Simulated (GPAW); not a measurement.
# Fe (P6_3/mmc) in GPAW: settings compared

One crystal, Fe, is run at these levels: PBE, PW91; tasks: single point, relaxation of cell and atoms.

Program: GPAW 26.7.0. These are calculated values, not measurements. Logs are shortened: lines on timing, memory, paths and dates and some standing lists are left out, and cuts for length are marked. The log counts tension as positive stress, the text compression.

## 1. Starting point

It takes space group P6_3/mmc (No. 194, hexagonal). Conventional cell: a = 2.434 Å, b = 2.434 Å, c = 3.842 Å, α = 90.00°, β = 90.00°, γ = 120.00°. Fe (site symmetry -6m2) has 12 Fe at 2.38 to 2.43 Å as nearest neighbours.

This isn't the form of Fe at room conditions, which is bcc.

## 2. Single point, PBE, collinear spin, ferromagnetic start

run.py reads:

```python
from ase import Atoms
from ase.dft.bandgap import bandgap
from ase.io import write
from ase.units import GPa
from gpaw import GPAW, PW

atoms = Atoms(['Fe', 'Fe'],
              cell=[[2.4341575853, 0.0, 0.0],
                    [-1.2170787927, 2.1080423057, 0.0],
                    [0.0, 0.0, 3.84193447]],
              scaled_positions=[[0.6666666667, 0.3333333333, 0.75],
                                [0.3333333333, 0.6666666667, 0.25]],
              pbc=True)
atoms.set_initial_magnetic_moments([3.0, 3.0])

calc = GPAW(mode=PW(900),
            xc='PBE',
            kpts={'size': (9, 9, 5), 'gamma': True},
            occupations={'name': 'fermi-dirac', 'width': 0.05},
            nbands=19,
            convergence={'density': 1e-05, 'energy': 1e-05},
            maxiter=50,
            txt='gpaw.txt')
atoms.calc = calc
energy = atoms.get_potential_energy()
forces = atoms.get_forces()
stress = atoms.get_stress()
calc.write('gs.gpw')
write('result.traj', atoms)
print(f'Energy: {energy:.6f} eV')
print('Forces (eV/A):')
print(forces.round(4))
print('Stress (GPa):', (stress / GPa).round(3))
print('Moments:', calc.get_magnetic_moments().round(3))
print('Fermi level:', round(calc.get_fermi_level(), 4), 'eV')
print(f'Gap: {bandgap(calc)[0]:.4f} eV, direct: {bandgap(calc, direct=True)[0]:.4f} eV')
```

Potentials or basis: GPAW PAW data sets (gpaw-data 1.2.1), pw.

Launch:

```console
OMP_NUM_THREADS=1 python run.py
```

gpaw.txt:

```text
__  _  _
 | _ |_)|_||  |
 |__||  | ||/\| - 26.7.0

Input parameters:
  mode=PW(ecut=900.0000000000001),
  convergence={'density': 1e-05, 'energy': 1e-05},
  kpts=MonkhorstPack(size=(9, 9, 5), gamma=True),
  maxiter=50,
  nbands=19,
  occupations=Occupations(name='fermi-dirac', width=0.05),
  xc=XC(name='PBE')

Diagonalizing LCAO Hamiltonian
Converting LCAO to pw mode

          Fe

        Fe

Atoms  # Å, Bohr magnetons
|   | symbol |         x |        y |        z |    initial magnetic moments |
|---|--------|-----------|----------|----------|-----------------------------|
| 0 |     Fe |  1.217079 | 0.702681 | 2.881451 | ( 0.0000,  0.0000,  3.0000) |
| 1 |     Fe | -0.000000 | 1.405362 | 0.960484 | ( 0.0000,  0.0000,  3.0000) |

Unit cell  # Å
| periodic |         x |        y |        z |  lengths |     angles |
|----------|-----------|----------|----------|----------|------------|
|      yes |  2.434158 | 0.000000 | 0.000000 | 2.434158 |  90.000000 |
|      yes | -1.217079 | 2.108042 | 0.000000 | 2.434158 |  90.000000 |
|      yes |  0.000000 | 0.000000 | 3.841934 | 3.841934 | 120.000000 |

Number of symmetries: 12
Symmetry operations  # r_c * U_cc + t_c -> r_c
|    | kind |            matrix            |
|----|------|------------------------------|
|  0 |  σ   |  1, 1, 0,  0,-1, 0,  0, 0, 1 |
|  1 |  S6  |  1, 1, 0, -1, 0, 0,  0, 0,-1 |
|  2 |  E   |  1, 0, 0,  0, 1, 0,  0, 0, 1 |
|  3 |  C2  |  1, 0, 0, -1,-1, 0,  0, 0,-1 |
|  4 |  C2  |  0, 1, 0,  1, 0, 0,  0, 0,-1 |
|  5 |  C3  |  0, 1, 0, -1,-1, 0,  0, 0, 1 |
|  6 |  S6  |  0,-1, 0,  1, 1, 0,  0, 0,-1 |
|  7 |  σ   |  0,-1, 0, -1, 0, 0,  0, 0, 1 |
|  8 |  σ   | -1, 0, 0,  1, 1, 0,  0, 0, 1 |
|  9 |  i   | -1, 0, 0,  0,-1, 0,  0, 0,-1 |
| 10 |  C3  | -1,-1, 0,  1, 0, 0,  0, 0, 1 |
| 11 |  C2  | -1,-1, 0,  0, 1, 0,  0, 0,-1 |

BZ-sampling:
  Number of BZ points: 405
  Number of IBZ points: 50

  Monkhorst-Pack size: [9, 9, 5]
  Monkhorst-Pack shift: [0, 0, 0]

K-points  # in reciprocal-cell coordinates
|     |                                coordinates |     weight |
|-----|--------------------------------------------|------------|
|   0 | (  0.00000000,   0.00000000,   0.00000000) | 0.00246914 |
|   1 | (  0.00000000,   0.00000000,   0.20000000) | 0.00493827 |
|   2 | (  0.00000000,   0.00000000,   0.40000000) | 0.00493827 |
|   3 | (  0.11111111,   0.00000000,  -0.40000000) | 0.01481481 |
|   4 | (  0.11111111,   0.00000000,  -0.20000000) | 0.01481481 |
|   5 | (  0.11111111,   0.00000000,   0.00000000) | 0.01481481 |
|   6 | (  0.11111111,   0.00000000,   0.20000000) | 0.01481481 |
|   7 | (  0.11111111,   0.00000000,   0.40000000) | 0.01481481 |
|   8 | (  0.22222222,  -0.11111111,   0.00000000) | 0.01481481 |
|   9 | (  0.22222222,  -0.11111111,   0.20000000) | 0.02962963 |
| ... |                                            |            |
|  49 | (  0.44444444,   0.44444444,   0.40000000) | 0.02962963 |

Plane wave coefficients: 1228
Cutoff: 900.0000000000001 eV

Spin-components: 2 (collinear spins)
Bands:           19
Projectors:      12
Spin-degeneracy: 1
Datatype:        complex128

Parallelization:
  kpt:    1
  domain: 1
  band:   1

Density:
  Valence electrons: 16.0
  Components: 2
  Grid points: [18 18 27]
  Charge: 0.0  # |e|

Potential:
  Grid points: [18 18 27]

species:
  Fe:
    name:    Iron
    Z:       26.0
    valence: 8
    core:    18
    charge:  0.0  # [|e|]
    compensation charges:
      type: gauss
      rc: 0.33  # [Å]
      lmax: 2
    cutoffs:
      filter: 2.06  # [Å]
      core: 2.67  # [Å]
    projectors
    | kind |    occ | energy [eV] | rcut [Å] |
    |------|--------|-------------|----------|
    |   4s |  2.000 |      -5.291 |    1.164 |
    |   4p |  0.000 |      -1.326 |    1.058 |
    |   3d |  6.000 |      -7.505 |    1.058 |
    |    s |        |      21.920 |    1.164 |
    |    p |        |      25.885 |    1.058 |
    |    d |        |      19.706 |    1.058 |

    Using partial waves for Fe as LCAO basis

Reference energy: -69238.909200  # eV

eigensolver:
  PPCG
  Converge bands: occupied
  niter=2

density mixing:
  MSR1-Mixer
  Pratt-step length: 0.05
  Maximum mixing coefficient: 0.75
  Old densities: 10
  SVD Regularization: 0.005
  Good broyden scale: 1.0
  Trust region scale: 1.0
  Backstep threshold: 4.0
  History deletion threshold: 6.0
  Fourier metric: weight=20.0, sigma=0.015

occupation numbers:
  Fermi-Dirac:
    width: 0.0500  # eV

poisson solver:
  ecut: 7200.000000000001  # eV

xc functional:
  name: PBE with 2 nearest neighbor stencil

convergence criteria:
- Maximum integral of absolute [dens]ity change: 1e-05 electrons / valence electron
- Maximum [total energy] change in last 3 cyles: 1e-05 eV / valence electron
- Maximum integral of absolute [eigenst]ate change: 4e-08 eV^2 / valence electron
maximum number of iterations: 50

SCF iterations
|iter     | |      energy | eigst |  dens |  magmom |
|---------|-|-------------|-------|-------|---------|
|iter:   1| |  -16.807639 | +0.38 |       |  +6.0106|
|iter:   2| |  -16.800525 | -1.81 | -0.81 |  +5.9252|
|iter:   3| |  -17.001668 | -1.92 | -0.85 |  +4.9480|
|iter:   4| |  -17.304162 | -2.23 | -1.11 |  +3.8318|
|iter:   5| |  -14.726997 | -0.66 | -1.00 |  -5.1920|
|iter:   6| |  -18.037243 | -0.70 | -0.59 |  +0.7593|
|iter:   7| |  -17.744720 | -2.30 | -1.03 |  +2.0255|
|iter:   8| |  -17.882793 | -2.39 | -1.11 |  +0.7834|
|iter:   9| |  -17.900151 | -2.41 | -1.36 |  -0.3116|
|iter:  10| |  -17.891051 | -2.87 | -1.76 |  +0.4578|
|iter:  11| |  -17.895104 | -2.80 | -1.76 |  -0.4012|
|iter:  12| |  -17.902398 | -3.20 | -1.75 |  +0.1390|
|iter:  13| |  -17.903259 | -4.32 | -2.23 |  +0.0063|
|iter:  14| |  -17.903262 | -5.75 | -3.58 |  -0.0037|
|iter:  15| |  -17.903264c| -7.27 | -3.71 |  -0.0012|
|iter:  16| |  -17.903265c| -7.76c| -4.25 |  +0.0000|
|iter:  17| |  -17.903265c| -8.58c| -5.27c|  +0.0000|

Converged in 17 steps
Energy contributions relative to reference atoms: (reference = -69238.909200)

Energy contributions:
  Kinetic:          10.510126
  Coulomb:          -9.050293
  Zero:              0.287634
  External:          0.000000
  Xc:              -19.642701
  Entropy:          -0.016062
  Spinorbit:         0.000000
  ----------------------------
  Free energy:     -17.911296
  Extrapolated:    -17.903265

dipole moment: (-0.000012, -0.000021, -0.000038)  # |e|*Ang

Total magnetic moment: (0.000000, 0.000000, 0.000042)

Local magnetic moments
|        x |        y |        z |
|----------|----------|----------|
| 0.000000 | 0.000000 | 0.000010 |  # Fe   0
| 0.000000 | 0.000000 | 0.000010 |  # Fe   1

Fermi level: 12.293
Eigenvalues  # (at kpt = [0.000, 0.000, 0.000])
| band index |      eig [eV] | occ [0-1] |      eig [eV] | occ [0-1] |
|------------|---------------|-----------|---------------|-----------|
|          0 |         3.006 |     1.000 |         3.006 |     1.000 |
|          1 |         7.083 |     1.000 |         7.083 |     1.000 |
|          2 |        10.492 |     1.000 |        10.492 |     1.000 |
|          3 |        10.492 |     1.000 |        10.492 |     1.000 |
|          4 |        10.654 |     1.000 |        10.654 |     1.000 |
|          5 |        10.988 |     1.000 |        10.988 |     1.000 |
[... 9 lines left out ...]
|         15 |        37.929 |     0.000 |        37.934 |     0.000 |
|         16 |        38.042 |     0.000 |        38.042 |     0.000 |
|        ... |               |           |               |           |
|         18 |        38.273 |     0.000 |        38.455 |     0.000 |

No gap
No difference between direct/indirect transitions

Forces  # eV/Ang
|        x |        y |        z |
|----------|----------|----------|
| -0.00000 | -0.00000 |  0.00004 |  # Fe   0
|  0.00000 |  0.00000 | -0.00004 |  # Fe   1

Stress tensor  # eV/Ang^3
|         x |         y |         z |
|-----------|-----------|-----------|
| -0.082830 | -0.000000 |  0.000000 |
| -0.000000 | -0.082830 | -0.000000 |
|  0.000000 | -0.000000 | -0.096982 |

# Writing to gs.gpw (mode='')
```

Run time: 82 s. Hardware: 1 thread of Arm Neoverse V1, shared host; peak memory 0.19 GiB.

Results:

```yaml
Free_energy: -17.9113 eV
Pressure: 14.0 GPa
Band_gap_on_the_k_mesh: none (metal or under the smearing width)
Net_moment: 0.00 μB per cell
```

Stress tensor (GPa, compression positive):
```
13.27  0.00  0.00
 0.00 13.27  0.00
 0.00  0.00 15.54
```

Caveat: the starting moments collapsed, and a magnetic state may lie lower.

## 3. Relaxation of cell and atoms, PW91, collinear spin, ferromagnetic start

run.py reads:

```python
from ase.filters import FrechetCellFilter
from ase.io import read, write
from ase.optimize import FIRE
from gpaw import GPAW, PW, setup_paths

setup_paths.insert(0, '.')

atoms = read('Fe.cif')
atoms.set_initial_magnetic_moments([3.0, 3.0])

calc = GPAW(mode=PW(600),
            xc='GGA_X_PW91+GGA_C_PW91',
            kpts={'size': (9, 9, 5), 'gamma': True},
            occupations={'name': 'fermi-dirac', 'width': 0.05},
            nbands=19,
            convergence={'density': 1e-06, 'energy': 1e-06, 'eigenstates': 1e-10},
            maxiter=150,
            txt='gpaw.txt')
atoms.calc = calc
opt = FIRE(FrechetCellFilter(atoms), trajectory='relax.traj', logfile='-')
done = opt.run(fmax=0.01, steps=40)
calc.write('gs.gpw')
write('result.traj', atoms)
print('Converged:', done)
print('Cell:', atoms.cell.cellpar().round(4))
print('Volume:', round(atoms.get_volume(), 4))
print(atoms.get_scaled_positions().round(5))
```

Fe.cif reads:

```cif
data_Fe
_cell_length_a 2.43415759
_cell_length_b 2.43415759
_cell_length_c 3.84193447
_cell_angle_alpha 90.00000000
_cell_angle_beta 90.00000000
_cell_angle_gamma 120.00000000
_space_group_name_H-M_alt 'P6_3/mmc'
_space_group_name_Hall '-P 6c 2c'
_space_group_IT_number 194
loop_
_space_group_symop_operation_xyz
'x,y,z'
'-x,-y,-z'
'x-y,x,z+1/2'
'-x+y,-x,-z+1/2'
'-y,x-y,z'
'y,-x+y,-z'
'-x,-y,z+1/2'
'x,y,-z+1/2'
'-x+y,-x,z'
'x-y,x,-z'
'y,-x+y,z+1/2'
'-y,x-y,-z+1/2'
'-y,-x,-z+1/2'
'y,x,z+1/2'
'-x,-x+y,-z'
'x,x-y,z'
'-x+y,y,-z+1/2'
'x-y,-y,z+1/2'
'y,x,-z'
'-y,-x,z'
'x,x-y,-z+1/2'
'-x,-x+y,z+1/2'
'x-y,-y,-z'
'-x+y,y,z'
loop_
_atom_site_label
_atom_site_type_symbol
_atom_site_symmetry_multiplicity
_atom_site_Wyckoff_symbol
_atom_site_fract_x
_atom_site_fract_y
_atom_site_fract_z
_atom_site_occupancy
Fe1 Fe 2 c 0.6666666667 0.3333333333 0.7500000000 1
```

Potentials or basis: PAW data sets generated in the run's folder for this functional, pw.

Launch:

```console
gpaw-setup -f GGA_X_PW91+GGA_C_PW91 Fe
OMP_NUM_THREADS=1 python run.py
```

Wall time 5 min (1 thread of Intel Xeon Platinum 8375C at 2.90GHz (Ice Lake), shared host); peak memory 0.28 GiB.

The run converged. Its results:

| Item | Value |
| --- | --- |
| Free energy | -17.9258 eV |
| Relaxed volume | 10.29 Å³/atom |
| Relaxed cell | a = 2.467 Å, b = 2.467 Å, c = 3.904 Å, α = 90.00°, β = 90.00°, γ = 120.00° |
| Space group after relaxing (to 0.05 Å) | P6_3/mmc (No. 194) |
| Energy gained by relaxing | 18.2 meV/atom |
| Ionic steps | 20 |
| Pressure after relaxing | 0.1 GPa |
| Band gap on the k mesh | none (metal or under the smearing width) |
| Net moment | 0.00 μB per cell |

Step by step:
| step | energy change (eV) | largest force (eV/Å) | pressure (GPa) | volume (Å³) |
| --- | --- | --- | --- | --- |
| 1 | 0.0000 | 0.0000 | 13.70 | 19.71 |
| 2 | -0.0184 | 0.0000 | 9.38 | 19.97 |
| 3 | -0.0347 | 0.0000 | 2.60 | 20.40 |
| 4 | -0.0325 | 0.0000 | -4.21 | 20.89 |
| 5 | -0.0331 | 0.0000 | -3.94 | 20.87 |
| 6 | -0.0339 | 0.0000 | -3.39 | 20.83 |
| 7 | -0.0349 | 0.0000 | -2.62 | 20.77 |
| 8 | -0.0358 | 0.0000 | -1.65 | 20.70 |
| 9 | -0.0363 | 0.0000 | -0.56 | 20.62 |
| 10 | -0.0362 | 0.0000 | 0.60 | 20.54 |
| 11 | -0.0362 | 0.0000 | 0.59 | 20.54 |
| 12 | -0.0362 | 0.0000 | 0.57 | 20.54 |
| 13 | -0.0362 | 0.0000 | 0.54 | 20.54 |
| 14 | -0.0363 | 0.0000 | 0.50 | 20.54 |
| 15 | -0.0363 | 0.0000 | 0.45 | 20.55 |
| 16 | -0.0363 | 0.0000 | 0.39 | 20.55 |
| 17 | -0.0363 | 0.0000 | 0.33 | 20.55 |
| 18 | -0.0363 | 0.0000 | 0.25 | 20.56 |
| 19 | -0.0363 | 0.0000 | 0.16 | 20.57 |
| 20 | -0.0363 | 0.0000 | 0.06 | 20.57 |

Final structure:
```xyz
2
Lattice="2.4669 0.0000 0.0000 -1.2334 2.1364 0.0000 0.0000 0.0000 3.9038" Properties=species:S:1:pos:R:3 pbc="T T T"
Fe    1.2334    0.7121    2.9279
Fe    0.0000    1.4242    0.9760
```

Levels at points of the mesh, in eV from the Fermi level:
Spin up:
```
           k point  band 4  band 5  band 6  band 7  band 8  band 9  band 10  band 11  band 12  band 13
(0.00, 0.00, 0.00)   -1.69   -1.56   -1.23   -1.23   -0.88   -0.88     0.42     0.67     0.67     8.62
```
Spin down:
```tsv
k point	band 6	band 7	band 8	band 9	band 10	band 11
(0.00, 0.00, 0.00)	-1.23	-1.23	-0.88	-0.88	0.42	0.67
```

Caveat: each step starts from the last one's moments, so a moment once lost doesn't come back; the starting moments collapsed, and a magnetic state may lie lower; the real-space grid changes only in steps as the cell moves.
